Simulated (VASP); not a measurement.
# C (P6_3/mmc) in VASP: a series of runs, part 2 of 2

VASP 6.6.1.

## (3) Equation of state, PBE+D3(BJ), 5.40 Å³/atom (a relaxed cell with its volume scaled by 0.96)

The COD entry that gives the cell may itself be a prediction, so a difference from it is no test against experiment.

Input file INCAR:

```
SYSTEM = C
  PREC = Accurate
  ENCUT = 520
  EDIFF = 1E-6
  ISMEAR = 0
  SIGMA = 0.02
  LREAL = .FALSE.
  LASPH = .TRUE.
  NELM = 100
  ALGO = Normal
  ISIF = 2
  LWAVE = .FALSE.
  LCHARG = .FALSE.
  GGA = PE
  IVDW = 12
  KPAR = 4
```

Input file KPOINTS:

```
Automatic mesh
0
G
  10 10 4
  0 0 0
```

Input file POSCAR:

```
C                                       
1.0
    2.4738102470      0.0000000000      0.0000000000
   -1.2369051235      2.1423825181     -0.0000000000
    0.0000000000      0.0000000000      8.1586049808
  C             
     8
Direct
     0.6666666667000030    0.3333333332999970    0.8444429370745176
     0.3333333332999970    0.6666666667000030    0.3444429370745177
     0.6666666667000030    0.3333333332999970    0.6555570629254824
     0.3333333332999970    0.6666666667000030    0.1555570629254823
     0.0000000000000000    0.0000000000000000    0.9070220718176997
     0.0000000000000000    0.0000000000000000    0.4070220718176997
     1.0000000000000000    0.0000000000000000    0.5929779281823003
     0.0000000000000000    0.0000000000000000    0.0929779281823003
```

Potentials or basis: VASP PAW PBE potentials, release 64 (C).

The run is started by

```bash
> cat potpaw_PBE.64/C/POTCAR > POTCAR
> mpirun -np 4 vasp_std > vasp.out
```

OUTCAR:

```text
SYSTEM = C
   PREC = Accurate
   ENCUT = 520
   EDIFF = 1E-6
   ISMEAR = 0
   LREAL = .FALSE.
   LASPH = .TRUE.
   NELM = 100
   ISIF = 2
   GGA = PE
   IVDW = 12
 IVDW          = 12

 ion  position               nearest neighbor table
   1  0.667  0.333  0.844-   5 1.52   5 1.52   5 1.52   3 1.54
   2  0.333  0.667  0.344-   6 1.52   6 1.52   6 1.52   4 1.54
   3  0.667  0.333  0.656-   7 1.52   7 1.52   7 1.52   1 1.54
   4  0.333  0.667  0.156-   8 1.52   8 1.52   8 1.52   2 1.54
   5  0.000  0.000  0.907-   1 1.52   1 1.52   1 1.52   8 1.52
   6  0.000  0.000  0.407-   2 1.52   2 1.52   2 1.52   7 1.52
   7  0.000  0.000  0.593-   3 1.52   3 1.52   3 1.52   6 1.52
   8  0.000  0.000  0.093-   4 1.52   4 1.52   4 1.52   5 1.52

  LATTYP: Found a hexagonal cell.
 ALAT       =     2.4738102470
 C/A-ratio  =     3.2979914246

  Lattice vectors:

 A1 = (   2.4738102470,   0.0000000000,   0.0000000000)
 A2 = (  -1.2369051235,   2.1423825181,   0.0000000000)
 A3 = (   0.0000000000,   0.0000000000,   8.1586049808)

Analysis of symmetry for initial positions (statically):
=====================================================================
 Subroutine PRICEL returns:
 Original cell was already a primitive cell.

 Routine SETGRP: Setting up the symmetry group for a
 hexagonal supercell.

 Subroutine GETGRP returns: Found 24 space group operations
 (whereof 12 operations were pure point group operations)
 out of a pool of 24 trial point group operations.

The static configuration has the point symmetry D_3d.
 The point group associated with its full space group is D_6h.

Analysis of symmetry for dynamics (positions and initial velocities):
=====================================================================
 Subroutine PRICEL returns:
 Original cell was already a primitive cell.

 Routine SETGRP: Setting up the symmetry group for a
 hexagonal supercell.

 Subroutine GETGRP returns: Found 24 space group operations
[... 141 lines left out ...]
   GGA     = PE    functional components
   LHFCALC =     F    Hartree Fock is set to
   AEXX    =    0.0000 exact exchange contribution
   IVDW    =    12    specifies the selected vdW correction
   LEPSILON=     F    determine dielectric tensor
   LRPA    =     F    only Hartree local field effects (RPA)
 non-spin polarized calculation
 Gauss-broadening in eV      SIGMA  =   0.02
  energy-cutoff  :      520.00
  volume of cell :       43.24
 maximum number of plane-waves:      1184
   NGX =  9   NGY =  9   NGZ = 31

 number of electron      31.9999993 magnetization

 Free energy of the ion-electron system (eV)
  ---------------------------------------------------
  ext. energy  EPLUGINS =         0.00000000
  ---------------------------------------------------
  free energy    TOTEN  =       -72.47513853 eV

  energy without entropy =      -72.47513853  energy(sigma->0) =      -72.47513853

 E-fermi :  10.7008     XC(G=0): -13.4924

 val. band max:       10.5829385117   @ k =   0.0000   0.0000   0.0000
 cond. band min:      15.2474313628   @ k =   0.4000   0.0000   0.0000
 fundamental gap:      4.6644928511
 Fermi energy:        10.7008360683

 k-point     1 :       0.0000    0.0000    0.0000
  band No.  band energies     occupation
      1     -11.7104      2.00000
      2     -10.0085      2.00000
      3      -9.9064      2.00000
      4      -5.7591      2.00000
      5      -3.4946      2.00000
      6       3.4879      2.00000
[... 565 lines left out ...]
     20      17.6965      0.00000
     21      18.4149      0.00000

 [... further k-points ...]

------------------------ aborting loop because EDIFF is reached ----------------------------------------

 Edisp (eV)   -1.60622

 E8    (eV) :    -0.4622

  FORCE on cell =-STRESS in cart. coord.  units (eV):
  Direction    XX          YY          ZZ          XY          YZ          ZX
  --------------------------------------------------------------------------------------
  -------------------------------------------------------------------------------------
  Total       5.47836     5.47836     5.51814     0.00000    -0.00000     0.00000
  in kB     202.99320   202.99320   204.46721     0.00000    -0.00000     0.00000
  external pressure =      203.48 kB  Pullay stress =        0.00 kB

 VOLUME and BASIS-vectors are now :
 -----------------------------------------------------------------------------
  energy-cutoff  :      520.00
  volume of cell :       43.24
      direct lattice vectors                 reciprocal lattice vectors
     2.473810247  0.000000000  0.000000000     0.404234723  0.233385026  0.000000000
    -1.236905123  2.142382518  0.000000000     0.000000000  0.466770052  0.000000000
     0.000000000  0.000000000  8.158604981     0.000000000  0.000000000  0.122569974

 POSITION                                       TOTAL-FORCE (eV/Angst)
 -----------------------------------------------------------------------------------
      1.23691      0.71413      6.88948         0.000000      0.000000     -0.036793
     -0.00000      1.42826      2.81017        -0.000000     -0.000000     -0.036793
      1.23691      0.71413      5.34843         0.000000      0.000000      0.036793
     -0.00000      1.42826      1.26913        -0.000000     -0.000000      0.036793
      0.00000      0.00000      7.40003         0.000000     -0.000000      0.019837
      0.00000      0.00000      3.32073        -0.000000     -0.000000      0.019837
      0.00000      0.00000      4.83787         0.000000      0.000000     -0.019837
      0.00000      0.00000      0.75857        -0.000000      0.000000     -0.019837
 -----------------------------------------------------------------------------------
    total drift:                               -0.000000      0.000000      0.000000

  FREE ENERGIE OF THE ION-ELECTRON SYSTEM (eV)
  ---------------------------------------------------
  free  energy   TOTEN  =       -74.0813594183 eV

  energy  without entropy=      -74.0813594183  energy(sigma->0) =      -74.08135942
```

OSZICAR:

```text
N       E                     dE             d eps       ncg     rms          rms(c)
DAV:   1     0.865311103105E+02    0.86531E+02   -0.17294E+04  1764   0.148E+03
DAV:   2    -0.704332465472E+02   -0.15696E+03   -0.14792E+03  2442   0.262E+02
DAV:   3    -0.753659079251E+02   -0.49327E+01   -0.49065E+01  2192   0.461E+01
DAV:   4    -0.754256453458E+02   -0.59737E-01   -0.59621E-01  2246   0.547E+00
DAV:   5    -0.754268457330E+02   -0.12004E-02   -0.11998E-02  2162   0.727E-01    0.118E+01
DAV:   6    -0.732127211391E+02    0.22141E+01   -0.15312E+00  2109   0.804E+00    0.708E+00
DAV:   7    -0.724712779076E+02    0.74144E+00   -0.18461E+00  1934   0.901E+00    0.157E+00
DAV:   8    -0.724749207248E+02   -0.36428E-02   -0.40499E-02  2177   0.136E+00    0.936E-02
DAV:   9    -0.724750679584E+02   -0.14723E-03   -0.94703E-04  2186   0.231E-01    0.298E-02
DAV:  10    -0.724751135097E+02   -0.45551E-04   -0.54065E-05  2164   0.567E-02    0.179E-02
DAV:  11    -0.724751375284E+02   -0.24019E-04   -0.18879E-05  2155   0.377E-02    0.433E-03
DAV:  12    -0.724751385499E+02   -0.10215E-05   -0.12495E-06  1515   0.956E-03    0.689E-04
DAV:  13    -0.724751385283E+02    0.21630E-07   -0.16513E-07  1422   0.306E-03
   1 F= -.74081359E+02 E0= -.74081359E+02  d E =-.456845E-19
```

It took 17 s on 4 MPI ranks of Intel Xeon Platinum 8259CL at 2.50GHz (Skylake/Cascade Lake), shared host; peak memory 0.18 GiB.

What came out:

```
Free energy                : -74.0814 eV
Pressure                   : 20.3 GPa
Largest force              : 0.037 eV/Å
Band gap on the k mesh     : 4.66 eV, indirect (least direct gap 5.41 eV)
Dispersion energy per atom : -0.201 eV
```

## (4) Equation of state, PBE+D3(BJ), 5.52 Å³/atom (a relaxed cell with its volume scaled by 0.98)

INCAR is that of step 3.

KPOINTS is that of step 3.

POSCAR: that of step 3 with these lines changed.

```diff
@@ -2,5 +2,5 @@
 1.0
-    2.4738102470      0.0000000000      0.0000000000
-   -1.2369051235      2.1423825181     -0.0000000000
-    0.0000000000      0.0000000000      8.1586049808
+    2.4908715465      0.0000000000      0.0000000000
+   -1.2454357733      2.1571580369     -0.0000000000
+    0.0000000000      0.0000000000      8.2148730001
   C
```

The run is started by

```bash
> cat potpaw_PBE.64/C/POTCAR > POTCAR
> mpirun -np 4 vasp_std > vasp.out
```

It took 16 s on 4 MPI ranks of Intel Xeon Platinum 8259CL at 2.50GHz (Skylake/Cascade Lake), shared host; peak memory 0.19 GiB.

Results (log left out):

| Quantity | Value |
| --- | --- |
| Free energy | -74.1678 eV |
| Pressure | 10.1 GPa |
| Largest force | 0.018 eV/Å |
| Band gap on the k mesh | 4.61 eV, indirect (least direct gap 5.36 eV) |
| Dispersion energy per atom | -0.197 eV |

## (5) Equation of state, PBE+D3(BJ), 5.63 Å³/atom

INCAR is that of step 4.

KPOINTS is that of step 4.

POSCAR: that of step 4 with these lines changed.

```diff
@@ -2,5 +2,5 @@
 1.0
-    2.4908715465      0.0000000000      0.0000000000
-   -1.2454357733      2.1571580369     -0.0000000000
-    0.0000000000      0.0000000000      8.2148730001
+    2.5077022702      0.0000000000      0.0000000000
+   -1.2538511351      2.1717338711     -0.0000000000
+    0.0000000000      0.0000000000      8.2703805826
   C
```

The run is started by

```bash
> cat potpaw_PBE.64/C/POTCAR > POTCAR
> mpirun -np 4 vasp_std > vasp.out
```

Wall time 18 s (4 MPI ranks of Intel Xeon Platinum 8259CL at 2.50GHz (Skylake/Cascade Lake), shared host); peak memory 0.19 GiB.

Results (log left out):

| Item | Value |
| --- | --- |
| Free energy | -74.1991 eV |
| Pressure | 0.7 GPa |
| Largest force | 0.004 eV/Å |
| Band gap on the k mesh | 4.56 eV, indirect (least direct gap 5.32 eV) |
| Dispersion energy per atom | -0.193 eV |

## (6) Equation of state, PBE+D3(BJ), 5.74 Å³/atom (a relaxed cell with its volume scaled by 1.02)

INCAR is that of step 5.

KPOINTS is that of step 5.

POSCAR: that of step 5 with these lines changed.

```diff
@@ -2,5 +2,5 @@
 1.0
-    2.5077022702      0.0000000000      0.0000000000
-   -1.2538511351      2.1717338711     -0.0000000000
-    0.0000000000      0.0000000000      8.2703805826
+    2.5243100540      0.0000000000      0.0000000000
+   -1.2621550270      2.1861166338     -0.0000000000
+    0.0000000000      0.0000000000      8.3251529111
   C
```

Potentials or basis: VASP PAW PBE potentials, release 64 (C).

The run is started by

```bash
> cat potpaw_PBE.64/C/POTCAR > POTCAR
> mpirun -np 4 vasp_std > vasp.out
```

Wall time 18 s (4 MPI ranks of Intel Xeon Platinum 8259CL at 2.50GHz (Skylake/Cascade Lake), shared host); peak memory 0.19 GiB.

The run converged. Its results:

```
Free energy                : -74.1799 eV
Pressure                   : -7.8 GPa
Largest force              : 0.015 eV/Å
Band gap on the k mesh     : 4.51 eV, indirect (least direct gap 5.27 eV)
Dispersion energy per atom : -0.189 eV
```

## (7) Equation of state, PBE+D3(BJ), 5.86 Å³/atom (a relaxed cell with its volume scaled by 1.04)

INCAR is that of step 6.

KPOINTS is that of step 6.

POSCAR: that of step 6 with these lines changed.

```diff
@@ -2,5 +2,5 @@
 1.0
-    2.5243100540      0.0000000000      0.0000000000
-   -1.2621550270      2.1861166338     -0.0000000000
-    0.0000000000      0.0000000000      8.3251529111
+    2.5407021370      0.0000000000      0.0000000000
+   -1.2703510685      2.2003125941     -0.0000000000
+    0.0000000000      0.0000000000      8.3792138604
   C
```

The run is started by

```bash
> cat potpaw_PBE.64/C/POTCAR > POTCAR
> mpirun -np 4 vasp_std > vasp.out
```

Wall time 15 s (4 MPI ranks of Intel Xeon Platinum 8259CL at 2.50GHz (Skylake/Cascade Lake), shared host); peak memory 0.19 GiB.

Results (log left out):

- Free energy: -74.1151 eV
- Pressure: -15.6 GPa
- Largest force: 0.030 eV/Å
- Band gap on the k mesh: 4.46 eV, indirect (least direct gap 5.23 eV)
- Dispersion energy per atom: -0.185 eV

## (8) Equation of state, PBE+D3(BJ)

This run uses another cell than the first one, of 5.63 Å³/atom, 0.993 times its volume.

Potentials or basis: VASP PAW PBE potentials, release 64 (C).

No new run: the results of the series are fitted here.

Results:

- Equilibrium volume: 5.64 Å³/atom
- Bulk modulus at fixed shape and positions: 443 GPa
- Pressure derivative of the bulk modulus: 3.7 (rough: it moves with the points fitted)

Energy against volume, from the lowest point:
```
volume (Å³/atom)  energy (meV/atom)
           5.405              14.71
           5.518               3.91
           5.630               0.00
           5.743               2.39
           5.855              10.50
```

Caveat: the cell was scaled at fixed shape and fractional positions, which overstates the stiffness of a crystal with free parameters, most of all of layers and chains.
